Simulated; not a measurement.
## SiTe2: equation of state with r2SCAN

SiTe2:

```
Te Si
1.0
     3.80047    0.00000    0.00000
    -1.90024    3.29130    0.00000
     0.00000    0.00000    7.07909
Te Si
2 1
Direct
  0.66667 0.33333 0.22659
  0.33333 0.66667 0.77341
  0.00000 0.00000 0.00000
```

The cell comes from a database or a generator and needn't be the stable form of this composition.

| Quantity | Value |
| --- | --- |
| Program | unnamed code |
| Task | equation of state |
| Functional | r2SCAN |
| Potentials or basis | all-electron LAPW, scalar-relativistic |
| Basis error allowed | 0.002 eV/atom |
| k mesh | 8 × 8 × 4 |
| Occupations | fermi-dirac, width 0.05 eV |
| Spin | no spin polarisation |

```
Equilibrium volume                        : 29.52 Å³/atom
Bulk modulus at fixed shape and positions : 56 GPa
Pressure derivative of the bulk modulus   : 4.6
```

Energy against volume, from the lowest point:
```
volume (Å³/atom)  energy (meV/atom)
          27.745              20.83
          28.336               8.91
          28.926               2.14
          29.516               0.00
          30.107               1.96
          30.697               7.62
          31.287              16.58
```

All runs of the series together: 64 s on 2 threads of Arm Neoverse V1, on a shared host.

Caveat: the cell was scaled at fixed shape and fractional positions, which overstates the stiffness of a crystal with free parameters, most of all of layers and chains. Spin-orbit coupling is left out, which matters for the levels of Te.
